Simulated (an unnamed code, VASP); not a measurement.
# InAs: VASP beside the unnamed code, part 3 of 3

Aim: how closely do two programs agree when they are given the same cell, functional and k mesh? The cell is taken from a series of runs on this material, whose earlier steps may have relaxed, scaled, displaced or heated it; both programs get it as it stands.

VASP 6.6.1 and the unnamed code.

So far: The starting structure; the unnamed code: zone-centre phonons, LDA; VASP: zone-centre phonons, LDA.

## 3. VASP: zone-centre phonons, LDA (continued)

Level of this step: LDA; plane waves and PAW (As, In_d) (VASP).

Numbers of over 12 decimals in the logs are rounded to 6 here.

From OUTCAR (step 3):

```text
ion  position               nearest neighbor table
   1  0.752  0.752  0.752-   2 2.58   2 2.58   2 2.58   2 2.60
   2  0.998  0.998  0.998-   1 2.58   1 2.58   1 2.58   1 2.60

  LATTYP: Found a trigonal (rhomboedric) cell.
 ALAT       =     4.2690163108
 COS(alpha) =     0.5216629460

 Subroutine GETGRP returns: Found  6 space group operations
 (whereof  6 operations were pure point group operations)

The static configuration has the point symmetry C_3v.

   k-points           NKPTS =   1728   k-points in BZ     NKDIM =   1728   number of bands    NBANDS=     15

   dimension x,y,z NGX =    32 NGY =   32 NGZ =   32
   dimension x,y,z NGXF=    64 NGYF=   64 NGZF=   64

   ENCUT  =  500.0 eV  36.75 Ry    6.06 a.u.   7.78  7.78  7.78*2*pi/ulx,y,z

   NELECT =      18.0000    total number of electrons

 k-points in reciprocal lattice and weights: Points of the shifted mesh
   0.04166667  0.04166667  0.04166667       0.001
   0.04166667  0.04166667  0.12500000       0.001
   0.04166667  0.04166667  0.20833333       0.001
   0.04166667  0.04166667  0.29166667       0.001
   0.04166667  0.04166667  0.37500000       0.001
   0.04166667  0.04166667  0.45833333       0.001
   0.04166667  0.04166667  0.54166667       0.001
   0.04166667  0.04166667  0.62500000       0.001
   0.04166667  0.04166667  0.70833333       0.001
[...]
0.95833333  0.95833333  0.87500000       0.001
   0.95833333  0.95833333  0.95833333       0.001

 average (electrostatic) potential at core
       1 -52.7565       2 -95.7772

  Total        0.6387760      0.6387760      0.6387760     -0.2942000     -0.2942000     -0.2942000
  in kB       19.2385757     19.2385757     19.2385757     -8.8606770     -8.8606770     -8.8606770
  external PRESSURE =      19.2385757 kB  Pullay stress =       0.0000000 kB

  energy-cutoff  :      500.00
  volume of cell :       53.20
      direct lattice vectors                 reciprocal lattice vectors
     0.065758787  3.018292236  3.018292236    -0.171170963  0.167521220  0.167521220
     3.018292236  0.065758787  3.018292236     0.167521220 -0.171170963  0.167521220
     3.018292236  3.018292236  0.065758787     0.167521220  0.167521220 -0.171170963

 POSITION                                       TOTAL-FORCE (eV/Angst)
 -----------------------------------------------------------------------------------
      4.58834      4.58834      4.58834         0.001733      0.001733      0.001733
      6.09076      6.09076      6.09076        -0.001733     -0.001733     -0.001733
 -----------------------------------------------------------------------------------
    total drift:                                0.000288      0.000288      0.000288

 Eigenvectors and eigenvalues of the dynamical matrix
 ----------------------------------------------------

   1 f  =    6.735783 THz    42.322171 2PiTHz  224.681526 cm-1    27.856946 meV
             X         Y         Z           dx          dy          dz
      4.588341  4.588341  4.588341    -0.634929    0.328343    0.306586
      6.090759  6.090759  6.090759     0.513099   -0.265341   -0.247759

   2 f  =    6.735783 THz    42.322171 2PiTHz  224.681526 cm-1    27.856946 meV
             X         Y         Z           dx          dy          dz
      4.588341  4.588341  4.588341    -0.012561   -0.543584    0.556145
      6.090759  6.090759  6.090759     0.010151    0.439281   -0.449432

   3 f  =    6.646834 THz    41.763291 2PiTHz  221.714523 cm-1    27.489085 meV
             X         Y         Z           dx          dy          dz
      4.588341  4.588341  4.588341     0.449188    0.449188    0.449188
      6.090759  6.090759  6.090759    -0.362717   -0.362717   -0.362717

   4 f/i=    0.001171 THz     0.007359 2PiTHz    0.039070 cm-1     0.004844 meV
             X         Y         Z           dx          dy          dz
      4.588341  4.588341  4.588341     0.362717    0.362717    0.362717
      6.090759  6.090759  6.090759     0.449188    0.449188    0.449188

   5 f/i=    0.001365 THz     0.008577 2PiTHz    0.045534 cm-1     0.005646 meV
             X         Y         Z           dx          dy          dz
      4.588341  4.588341  4.588341     0.511677   -0.290050   -0.221627
      6.090759  6.090759  6.090759     0.633169   -0.358920   -0.274249

   6 f/i=    0.001365 THz     0.008577 2PiTHz    0.045534 cm-1     0.005646 meV
             X         Y         Z           dx          dy          dz
      4.588341  4.588341  4.588341    -0.039504   -0.423373    0.462877
      6.090759  6.090759  6.090759    -0.048884   -0.523898    0.572783

 ELASTIC MODULI CONTR FROM IONIC RELAXATION (kBar)
 Direction    XX          YY          ZZ          XY          YZ          ZX
 --------------------------------------------------------------------------------
 XX          -2.8814     -2.4035     -2.4035     11.6314     23.4575     10.1631
 YY          -2.4035     -2.8814     -2.4035     10.1631     11.6314     23.4575
 ZZ          -2.4035     -2.4035     -2.8814     23.4575     10.1631     11.6314
 XY          11.6314     10.1631     23.4575   -311.1495     22.4037     22.4037
 YZ          23.4575     11.6314     10.1631     22.4037   -311.1495     22.4037
 ZX          10.1631     23.4575     11.6314     22.4037     22.4037   -311.1495
 --------------------------------------------------------------------------------
```

## 4. Side by side

Known differences besides the potentials themselves: the data sets hold 28 valence electrons in the unnamed code (on its PAW soft_1 files) and 18 in VASP; the cutoff is 420 eV in the unnamed code and 500 eV in VASP; VASP's log shows a relativistic correction to its local exchange, the unnamed code's none. Total energies have different zeros and are not compared.

Compared:

```csv
quantity,unnamed code,VASP,difference
optical mode 1 (cm⁻¹),220.9,221.7,-0.38 %
optical mode 2 to 3 (cm⁻¹),223.9,224.7,-0.37 %
```

Modes are paired by rising frequency, not by their patterns, so a pair may set unlike modes beside each other; they are those without the splitting of longitudinal modes.

## 5. What came out

```json
{
  "r.m.s. difference of the optical zone-centre modes, each program's sorted by frequency (zone-centre phonons, LDA)": "0.83 cm⁻¹"
}
```

What this shows: The r.m.s. difference of the optical zone-centre modes, each program's sorted by frequency is 0.83 cm⁻¹ (zone-centre phonons, LDA). The data sets hold unlike numbers of valence electrons (28 in the unnamed code and 18 in VASP), so part of the differences may come from the potentials. Such differences can come from data sets, numerical settings and the points named under the comparisons, not from the functional's error against experiment.

Run times and hardware (DFPT phonons, LDA, InAs, 2 atoms, k-mesh 12×12×12), on shared hosts:

| program | cutoff | hardware | wall time |
| --- | --- | --- | --- |
| VASP | 500 eV | 2 MPI ranks of Intel Xeon Platinum 8488C (Sapphire Rapids) | not given |
| unnamed code | 420 eV | 4 threads of Arm Neoverse V1 | 42 s |

[Lines on the potential files, build, host, timing and source positions are cut from VASP's logs without a mark.]

[Logs are printed without paths, hosts, clocks, repeated set-up lines and the standing remarks that a program may print on its own settings, such as how far it seeks lower states.]

[Hosts, paths, dates, database ids (printed as entryN), source tags and the programs' standing remarks are cut or masked in the printed files.]

[VASP runs that did not converge can be left out without a line of their own.]
